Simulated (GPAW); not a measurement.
# CdS (Hawleyite) (F-43m) in GPAW: notebook

Aim: see how the results for CdS (Hawleyite) move with the level of theory and the settings. Levels: PBEsol, RPBE, revPBE. Tasks: relaxation of cell and atoms.

All numbers are computed with GPAW 26.7.0; they aren't measurements. Logs are shortened: lines on timing, memory, paths and dates and some standing lists are left out, and cuts for length are marked. The log counts tension as positive stress, the text compression.

**1. The structure**

Symmetry: F-43m, No. 216, cubic system. The conventional cell has a = 5.833 Å, b = 5.833 Å, c = 5.833 Å, α = 90.00°, β = 90.00°, γ = 90.00°. Cd (site symmetry -43m) is surrounded by 4 S at 2.53 Å. Around S (site symmetry -43m) lie 4 Cd at 2.53 Å.

**2. Relaxation of cell and atoms, PBEsol**

The input, run.py:

```python
from ase.filters import FrechetCellFilter
from ase.io import read, write
from ase.optimize import BFGS
from gpaw import GPAW, PW, setup_paths

setup_paths.insert(0, '.')

atoms = read('CdS.xyz')

calc = GPAW(mode=PW(600),
            xc='PBEsol',
            kpts={'size': (8, 8, 8), 'gamma': True},
            occupations={'name': 'fermi-dirac', 'width': 0.05},
            nbands=18,
            convergence={'density': 1e-05, 'forces': 0.0001},
            maxiter=150,
            txt='gpaw.txt')
atoms.calc = calc
opt = BFGS(FrechetCellFilter(atoms), trajectory='relax.traj', logfile='-')
done = opt.run(fmax=0.05, steps=40)
calc.write('gs.gpw')
write('result.traj', atoms)
print('Converged:', done)
print('Cell:', atoms.cell.cellpar().round(4))
print('Volume:', round(atoms.get_volume(), 4))
print(atoms.get_scaled_positions().round(5))
```

The input, CdS.xyz:

```xyz
2
Lattice="0.0000000000 2.9165000000 2.9165000000 2.9165000000 0.0000000000 2.9165000000 2.9165000000 2.9165000000 0.0000000000" Properties=species:S:1:pos:R:3 pbc="T T T"
Cd     0.0000000000      0.0000000000      0.0000000000
S      4.3747500000      4.3747500000      4.3747500000
```

Potentials or basis: PAW data sets generated in the run's folder for this functional, pw.

The run is started by

```bash
gpaw-setup -f PBEsol Cd S
OMP_NUM_THREADS=1 python run.py
```

gpaw.txt:

```text
__  _  _
 | _ |_)|_||  |
 |__||  | ||/\| - 26.7.0

Input parameters:
  mode=PW(ecut=600.0),
  convergence={'density': 1e-05, 'forces': 0.0001},
  kpts=MonkhorstPack(size=(8, 8, 8), gamma=True),
  maxiter=150,
  nbands=18,
  occupations=Occupations(name='fermi-dirac', width=0.05),
  xc=XC(name='PBEsol')

Diagonalizing LCAO Hamiltonian
Converting LCAO to pw mode

                     S

       Cd

Atoms  # Å, Bohr magnetons
|   | symbol |        x |        y |        z |    initial magnetic moments |
|---|--------|----------|----------|----------|-----------------------------|
| 0 |     Cd | 0.000000 | 0.000000 | 0.000000 | ( 0.0000,  0.0000,  0.0000) |
| 1 |      S | 4.374750 | 4.374750 | 4.374750 | ( 0.0000,  0.0000,  0.0000) |

Unit cell  # Å
| periodic |        x |        y |        z |  lengths |    angles |
|----------|----------|----------|----------|----------|-----------|
|      yes | 0.000000 | 2.916500 | 2.916500 | 4.124554 | 60.000000 |
|      yes | 2.916500 | 0.000000 | 2.916500 | 4.124554 | 60.000000 |
|      yes | 2.916500 | 2.916500 | 0.000000 | 4.124554 | 60.000000 |

Number of symmetries: 24
Symmetry operations  # r_c * U_cc + t_c -> r_c
|    | kind |            matrix            |
|----|------|------------------------------|
|  0 |  E   |  1, 0, 0,  0, 1, 0,  0, 0, 1 |
|  1 |  σ   |  1, 0, 0,  0, 0, 1,  0, 1, 0 |
|  2 |  σ   |  1, 0,-1,  0, 1,-1,  0, 0,-1 |
|  3 |  C3  |  1, 0,-1,  0, 0,-1,  0, 1,-1 |
|  4 |  C3  |  1,-1, 0,  0,-1, 1,  0,-1, 0 |
|  5 |  σ   |  1,-1, 0,  0,-1, 0,  0,-1, 1 |
|  6 |  σ   |  0, 1, 0,  1, 0, 0,  0, 0, 1 |
|  7 |  C3  |  0, 1, 0,  0, 0, 1,  1, 0, 0 |
|  8 |  C2  |  0, 1,-1,  1, 0,-1,  0, 0,-1 |
|  9 |  S4  |  0, 1,-1,  0, 0,-1,  1, 0,-1 |
| 10 |  C3  |  0, 0, 1,  1, 0, 0,  0, 1, 0 |
| 11 |  σ   |  0, 0, 1,  0, 1, 0,  1, 0, 0 |
| 12 |  S4  |  0, 0,-1,  1, 0,-1,  0, 1,-1 |
| 13 |  C3  |  0, 0,-1,  0, 1,-1,  1, 0,-1 |
| 14 |  S4  |  0,-1, 1,  1,-1, 0,  0,-1, 0 |
| 15 |  C2  |  0,-1, 1,  0,-1, 0,  1,-1, 0 |
| 16 |  C3  |  0,-1, 0,  1,-1, 0,  0,-1, 1 |
| 17 |  S4  |  0,-1, 0,  0,-1, 1,  1,-1, 0 |
| 18 |  S4  | -1, 1, 0, -1, 0, 1, -1, 0, 0 |
| 19 |  C3  | -1, 1, 0, -1, 0, 0, -1, 0, 1 |
| 20 |  C3  | -1, 0, 1, -1, 1, 0, -1, 0, 0 |
| 21 |  S4  | -1, 0, 1, -1, 0, 0, -1, 1, 0 |
| 22 |  σ   | -1, 0, 0, -1, 1, 0, -1, 0, 1 |
| 23 |  C2  | -1, 0, 0, -1, 0, 1, -1, 1, 0 |
[... 123 lines left out ...]
xc functional:
  name: PBEsol with 2 nearest neighbor stencil

convergence criteria:
- Maximum integral of absolute [dens]ity change: 1e-05 electrons / valence electron
- Maximum change in the atomic [forces] across last 2 cycles: 0.0001 eV/Ang OR
Maximum error relative to the maximum force is below inf
- Maximum [total energy] change in last 3 cyles: 0.0005 eV / valence electron
- Maximum integral of absolute [eigenst]ate change: 4e-08 eV^2 / valence electron
maximum number of iterations: 150

SCF iterations
|iter     | |      energy | eigst |  dens |force |
|---------|-|-------------|-------|-------|------|
|iter:   1| |   -7.497920 | -0.39 |       |      |
|iter:   2| |   -7.393818 | -2.19 | -1.14 |      |
|iter:   3| |   -7.025427 | -1.58 | -1.19 |      |
|iter:   4| |   -7.021019 | -3.46 | -1.75 |      |
|iter:   5| |   -7.020069c| -3.85 | -2.19 |      |
|iter:   6| |   -7.020084c| -5.35 | -2.99 |      |
|iter:   7| |   -7.020087c| -6.59 | -3.53 |      |
|iter:   8| |   -7.020087c| -7.51c| -4.74 |      |
|iter:   9| |   -7.020087c| -8.23c| -5.26c|      |
|iter:  10| |   -7.020087c| -8.78c| -6.24c|-16.37c|

Converged in 10 steps
Energy contributions relative to reference atoms: (reference = -162942.509679)

Energy contributions:
  Kinetic:          16.057017
  Coulomb:         -14.664143
  Zero:              0.144635
  External:          0.000000
  Xc:               -8.557597
  Entropy:          -0.000001
  Spinorbit:         0.000000
  ----------------------------
  Free energy:      -7.020088
  Extrapolated:     -7.020087

dipole moment: (-16.501872, -16.501872, -16.501872)  # |e|*Ang

Fermi level: 4.027
Eigenvalues  # (at kpt = [0.000, 0.000, 0.000])
| band index |      eig [eV] | occ [0-2] |
|------------|---------------|-----------|
|          0 |        -8.904 |     2.000 |
|          1 |        -4.199 |     2.000 |
|          2 |        -4.199 |     2.000 |
|          3 |        -4.199 |     2.000 |
|          4 |        -3.706 |     2.000 |
|          5 |        -3.706 |     2.000 |
[... 10 lines left out ...]
|         16 |        16.596 |     0.000 |
|         17 |        16.596 |     0.000 |

Gap: 0.985 eV
Transition (v -> c):
  (s=0, k=0, n=8, [0.00, 0.00, 0.00]) -> (s=0, k=0, n=9, [0.00, 0.00, 0.00])
No difference between direct/indirect transitions

Stress tensor  # eV/Ang^3
|         x |        y |         z |
|-----------|----------|-----------|
|  0.002985 | 0.000000 | -0.000000 |
|  0.000000 | 0.002985 |  0.000000 |
| -0.000000 | 0.000000 |  0.002985 |

Forces  # eV/Ang
|        x |        y |       z |
|----------|----------|---------|
| -0.00000 | -0.00000 | 0.00000 |  # Cd   0
|  0.00000 |  0.00000 | 0.00000 |  # S    1

Interpolating wave functions to new cell

                     S

       Cd

Atoms  # Å, Bohr magnetons
|   | symbol |         x |         y |        z |    initial magnetic moments |
|---|--------|-----------|-----------|----------|-----------------------------|
| 0 |     Cd | -0.000000 | -0.000000 | 0.000000 | ( 0.0000,  0.0000,  0.0000) |
| 1 |      S |  4.372437 |  4.372437 | 4.372437 | ( 0.0000,  0.0000,  0.0000) |

Unit cell  # Å
| periodic |        x |        y |        z |  lengths |    angles |
|----------|----------|----------|----------|----------|-----------|
|      yes | 0.000000 | 2.914958 | 2.914958 | 4.122373 | 60.000000 |
|      yes | 2.914958 | 0.000000 | 2.914958 | 4.122373 | 60.000000 |
|      yes | 2.914958 | 2.914958 | 0.000000 | 4.122373 | 60.000000 |

Number of symmetries: 24
Symmetry operations  # r_c * U_cc + t_c -> r_c
|    | kind |            matrix            |
|----|------|------------------------------|
|  0 |  E   |  1, 0, 0,  0, 1, 0,  0, 0, 1 |
|  1 |  σ   |  1, 0, 0,  0, 0, 1,  0, 1, 0 |
|  2 |  σ   |  1, 0,-1,  0, 1,-1,  0, 0,-1 |
|  3 |  C3  |  1, 0,-1,  0, 0,-1,  0, 1,-1 |
|  4 |  C3  |  1,-1, 0,  0,-1, 1,  0,-1, 0 |
|  5 |  σ   |  1,-1, 0,  0,-1, 0,  0,-1, 1 |
|  6 |  σ   |  0, 1, 0,  1, 0, 0,  0, 0, 1 |
|  7 |  C3  |  0, 1, 0,  0, 0, 1,  1, 0, 0 |
|  8 |  C2  |  0, 1,-1,  1, 0,-1,  0, 0,-1 |
|  9 |  S4  |  0, 1,-1,  0, 0,-1,  1, 0,-1 |
| 10 |  C3  |  0, 0, 1,  1, 0, 0,  0, 1, 0 |
| 11 |  σ   |  0, 0, 1,  0, 1, 0,  1, 0, 0 |
| 12 |  S4  |  0, 0,-1,  1, 0,-1,  0, 1,-1 |
| 13 |  C3  |  0, 0,-1,  0, 1,-1,  1, 0,-1 |
| 14 |  S4  |  0,-1, 1,  1,-1, 0,  0,-1, 0 |
| 15 |  C2  |  0,-1, 1,  0,-1, 0,  1,-1, 0 |
| 16 |  C3  |  0,-1, 0,  1,-1, 0,  0,-1, 1 |
| 17 |  S4  |  0,-1, 0,  0,-1, 1,  1,-1, 0 |
| 18 |  S4  | -1, 1, 0, -1, 0, 1, -1, 0, 0 |
| 19 |  C3  | -1, 1, 0, -1, 0, 0, -1, 0, 1 |
| 20 |  C3  | -1, 0, 1, -1, 1, 0, -1, 0, 0 |
| 21 |  S4  | -1, 0, 1, -1, 0, 0, -1, 1, 0 |
| 22 |  σ   | -1, 0, 0, -1, 1, 0, -1, 0, 1 |
| 23 |  C2  | -1, 0, 0, -1, 0, 1, -1, 1, 0 |
[... 162 lines left out ...]
Fermi level: 4.046
Eigenvalues  # (at kpt = [0.000, 0.000, 0.000])
| band index |      eig [eV] | occ [0-2] |
|------------|---------------|-----------|
|          0 |        -8.897 |     2.000 |
|          1 |        -4.188 |     2.000 |
|          2 |        -4.188 |     2.000 |
|          3 |        -4.188 |     2.000 |
|          4 |        -3.692 |     2.000 |
|          5 |        -3.692 |     2.000 |
[... 10 lines left out ...]
|         16 |        16.618 |     0.000 |
|         17 |        16.618 |     0.000 |

Gap: 0.988 eV
Transition (v -> c):
  (s=0, k=0, n=8, [0.00, 0.00, 0.00]) -> (s=0, k=0, n=9, [0.00, 0.00, 0.00])
No difference between direct/indirect transitions

Stress tensor  # eV/Ang^3
|        x |        y |        z |
|----------|----------|----------|
| 0.002388 | 0.000000 | 0.000000 |
| 0.000000 | 0.002388 | 0.000000 |
| 0.000000 | 0.000000 | 0.002388 |

Forces  # eV/Ang
|       x |        y |        z |
|---------|----------|----------|
| 0.00000 |  0.00000 | -0.00000 |  # Cd   0
| 0.00000 | -0.00000 |  0.00000 |  # S    1

Interpolating wave functions to new cell

                     S

       Cd

Atoms  # Å, Bohr magnetons
|   | symbol |         x |        y |         z |    initial magnetic moments |
|---|--------|-----------|----------|-----------|-----------------------------|
| 0 |     Cd | -0.000000 | 0.000000 | -0.000000 | ( 0.0000,  0.0000,  0.0000) |
| 1 |      S |  4.363264 | 4.363264 |  4.363264 | ( 0.0000,  0.0000,  0.0000) |

Unit cell  # Å
| periodic |         x |         y |         z |  lengths |    angles |
|----------|-----------|-----------|-----------|----------|-----------|
|      yes | -0.000000 |  2.908842 |  2.908842 | 4.113724 | 60.000000 |
|      yes |  2.908842 | -0.000000 |  2.908842 | 4.113724 | 60.000000 |
|      yes |  2.908842 |  2.908842 | -0.000000 | 4.113724 | 60.000000 |

Number of symmetries: 24
Symmetry operations  # r_c * U_cc + t_c -> r_c
|    | kind |            matrix            |
|----|------|------------------------------|
|  0 |  E   |  1, 0, 0,  0, 1, 0,  0, 0, 1 |
|  1 |  σ   |  1, 0, 0,  0, 0, 1,  0, 1, 0 |
|  2 |  σ   |  1, 0,-1,  0, 1,-1,  0, 0,-1 |
|  3 |  C3  |  1, 0,-1,  0, 0,-1,  0, 1,-1 |
|  4 |  C3  |  1,-1, 0,  0,-1, 1,  0,-1, 0 |
|  5 |  σ   |  1,-1, 0,  0,-1, 0,  0,-1, 1 |
|  6 |  σ   |  0, 1, 0,  1, 0, 0,  0, 0, 1 |
|  7 |  C3  |  0, 1, 0,  0, 0, 1,  1, 0, 0 |
|  8 |  C2  |  0, 1,-1,  1, 0,-1,  0, 0,-1 |
|  9 |  S4  |  0, 1,-1,  0, 0,-1,  1, 0,-1 |
| 10 |  C3  |  0, 0, 1,  1, 0, 0,  0, 1, 0 |
| 11 |  σ   |  0, 0, 1,  0, 1, 0,  1, 0, 0 |
| 12 |  S4  |  0, 0,-1,  1, 0,-1,  0, 1,-1 |
| 13 |  C3  |  0, 0,-1,  0, 1,-1,  1, 0,-1 |
| 14 |  S4  |  0,-1, 1,  1,-1, 0,  0,-1, 0 |
| 15 |  C2  |  0,-1, 1,  0,-1, 0,  1,-1, 0 |
| 16 |  C3  |  0,-1, 0,  1,-1, 0,  0,-1, 1 |
| 17 |  S4  |  0,-1, 0,  0,-1, 1,  1,-1, 0 |
| 18 |  S4  | -1, 1, 0, -1, 0, 1, -1, 0, 0 |
| 19 |  C3  | -1, 1, 0, -1, 0, 0, -1, 0, 1 |
| 20 |  C3  | -1, 0, 1, -1, 1, 0, -1, 0, 0 |
| 21 |  S4  | -1, 0, 1, -1, 0, 0, -1, 1, 0 |
| 22 |  σ   | -1, 0, 0, -1, 1, 0, -1, 0, 1 |
| 23 |  C2  | -1, 0, 0, -1, 0, 1, -1, 1, 0 |
[... 120 lines left out ...]
poisson solver:
  ecut: 4800.0  # eV

xc functional:
  name: PBEsol with 2 nearest neighbor stencil

convergence criteria:
- Maximum integral of absolute [dens]ity change: 1e-05 electrons / valence electron
- Maximum change in the atomic [forces] across last 2 cycles: 0.0001 eV/Ang OR
Maximum error relative to the maximum force is below inf
- Maximum [total energy] change in last 3 cyles: 0.0005 eV / valence electron
- Maximum integral of absolute [eigenst]ate change: 4e-08 eV^2 / valence electron
maximum number of iterations: 150

SCF iterations
|iter     | |      energy | eigst |  dens |force |
|---------|-|-------------|-------|-------|------|
|iter:   1| |   -7.023004 | -2.62 |       |      |
|iter:   2| |   -7.022519 | -5.11 | -2.28 |      |
|iter:   3| |   -7.020527c| -4.07 | -2.33 |      |
|iter:   4| |   -7.020531c| -5.40 | -3.18 |      |
|iter:   5| |   -7.020539c| -5.94 | -3.50 |      |
|iter:   6| |   -7.020539c| -7.77c| -4.63 |      |
|iter:   7| |   -7.020539c| -7.74c| -5.07c|      |
|iter:   8| |   -7.020539c| -8.74c| -5.43c|-15.71c|

Converged in 8 steps
Energy contributions relative to reference atoms: (reference = -162942.509679)

Energy contributions:
  Kinetic:          16.562290
  Coulomb:         -15.060262
  Zero:              0.143499
  External:          0.000000
  Xc:               -8.666066
  Entropy:          -0.000000
  Spinorbit:         0.000000
  ----------------------------
  Free energy:      -7.020539
  Extrapolated:     -7.020539

dipole moment: (-16.441662, -16.441662, -16.441662)  # |e|*Ang

Fermi level: 4.121
Eigenvalues  # (at kpt = [0.000, 0.000, 0.000])
| band index |      eig [eV] | occ [0-2] |
|------------|---------------|-----------|
|          0 |        -8.867 |     2.000 |
|          1 |        -4.143 |     2.000 |
|          2 |        -4.143 |     2.000 |
|          3 |        -4.143 |     2.000 |
|          4 |        -3.639 |     2.000 |
|          5 |        -3.639 |     2.000 |
[... 10 lines left out ...]
|         16 |        16.703 |     0.000 |
|         17 |        16.703 |     0.000 |

Gap: 1.001 eV
Transition (v -> c):
  (s=0, k=0, n=8, [0.00, 0.00, 0.00]) -> (s=0, k=0, n=9, [0.00, 0.00, 0.00])
No difference between direct/indirect transitions

Stress tensor  # eV/Ang^3
|         x |         y |         z |
|-----------|-----------|-----------|
| -0.000024 |  0.000000 |  0.000000 |
|  0.000000 | -0.000024 | -0.000000 |
|  0.000000 | -0.000000 | -0.000024 |

Forces  # eV/Ang
|        x |       y |       z |
|----------|---------|---------|
|  0.00000 | 0.00000 | 0.00000 |  # Cd   0
| -0.00000 | 0.00000 | 0.00000 |  # S    1

# Writing to gs.gpw (mode='')
```

It took 45 s on 1 thread of Arm Neoverse V1, shared host; peak memory 0.19 GiB.

What came out:

| Item | Value |
| --- | --- |
| Free energy | -7.0205 eV |
| Relaxed volume | 24.61 Å³/atom |
| Relaxed cell | a = 4.114 Å, b = 4.114 Å, c = 4.114 Å, α = 60.00°, β = 60.00°, γ = 60.00° |
| Space group after relaxing (to 0.05 Å) | F-43m (No. 216) |
| Energy gained by relaxing | 0.2 meV/atom |
| Ionic steps | 3 |
| Pressure after relaxing | 0.0 GPa |
| Band gap on the k mesh | 1.00 eV, direct |

The path:
| step | energy change (eV) | largest force (eV/Å) | pressure (GPa) | volume (Å³) |
| --- | --- | --- | --- | --- |
| 1 | 0.0000 | 0.0000 | -0.48 | 49.62 |
| 2 | -0.0002 | 0.0000 | -0.38 | 49.54 |
| 3 | -0.0005 | 0.0000 | 0.00 | 49.23 |

Final structure:
```xyz
2
Lattice="0.0000 2.9088 2.9088 2.9088 0.0000 2.9088 2.9088 2.9088 0.0000" Properties=species:S:1:pos:R:3 pbc="T T T"
Cd    0.0000    0.0000    0.0000
S     4.3633    4.3633    4.3633
```

Caveat: the real-space grid changes only in steps as the cell moves. PBEsol gaps usually lie below the measured ones, often by a third to a half.

**3. Relaxation of cell and atoms, RPBE**

The input, run.py:

```python
from ase import Atoms
from ase.filters import FrechetCellFilter
from ase.io import write
from ase.optimize import FIRE
from gpaw import GPAW, PW

atoms = Atoms(['Cd', 'S'],
              cell=[[0.0, 2.9165, 2.9165],
                    [2.9165, 0.0, 2.9165],
                    [2.9165, 2.9165, 0.0]],
              scaled_positions=[[0.0, 0.0, 0.0],
                                [0.75, 0.75, 0.75]],
              pbc=True)

calc = GPAW(mode=PW(600),
            xc='RPBE',
            kpts={'size': (8, 8, 8), 'gamma': True},
            occupations={'name': 'fermi-dirac', 'width': 0.05},
            nbands=18,
            convergence={'density': 1e-05, 'forces': 0.0001},
            maxiter=150,
            txt='gpaw.txt')
atoms.calc = calc
opt = FIRE(FrechetCellFilter(atoms), trajectory='relax.traj', logfile='-')
done = opt.run(fmax=0.05, steps=60)
calc.write('gs.gpw')
write('result.traj', atoms)
print('Converged:', done)
print('Cell:', atoms.cell.cellpar().round(4))
print('Volume:', round(atoms.get_volume(), 4))
print(atoms.get_scaled_positions().round(5))
```

Potentials or basis: the program's PAW data sets (release 1.2.1) made for this functional, pw.

The run is started by

```bash
OMP_NUM_THREADS=1 python run.py
```

Run time: 91 s. Hardware: 1 thread of Arm Neoverse V1, shared host; peak memory 0.24 GiB.

It converged, with:

```yaml
Free_energy: -5.7212 eV
Relaxed_volume: 27.14 Å³/atom
Relaxed_cell: a = 4.250 Å, b = 4.250 Å, c = 4.250 Å, α = 60.00°, β = 60.00°, γ = 60.00°
Space_group_after_relaxing_to_0.05_Å: F-43m (No. 216)
Energy_gained_by_relaxing: 30.8 meV/atom
Ionic_steps: 6
Pressure_after_relaxing: -0.3 GPa
Band_gap_on_the_k_mesh: 1.11 eV, direct
```

The path:
```csv
step,energy change (eV),largest force (eV/Å),pressure (GPa),volume (Å³)
1,0.0000,0.0000,4.85,49.62
2,-0.0158,0.0000,4.09,50.18
3,-0.0387,0.0000,2.77,51.23
4,-0.0567,0.0000,1.22,52.66
5,-0.0615,0.0000,-0.30,54.30
6,-0.0615,0.0000,-0.29,54.29
```

Final structure:
```xyz
2
Lattice="0.0000 3.0053 3.0053 3.0053 0.0000 3.0053 3.0053 3.0053 0.0000" Properties=species:S:1:pos:R:3 pbc="T T T"
Cd    0.0000    0.0000    0.0000
S     4.5079    4.5079    4.5079
```

Levels at points of the mesh, in eV from the valence-band top:
```
           k point  band 7  band 8  band 9  band 10  band 11  band 12
(0.00, 0.00, 0.00)    0.00    0.00    0.00     1.11     6.59     6.59
(0.50, 0.50, 0.00)   -3.53   -1.58   -1.58     3.88     4.30     9.07
(0.50, 0.50, 0.50)   -3.84   -0.63   -0.63     2.99     7.05     7.05
```

Caveat: the real-space grid changes only in steps as the cell moves. As with any semilocal functional, this RPBE gap is likely too small.

(Continued in part 2 of 2.)
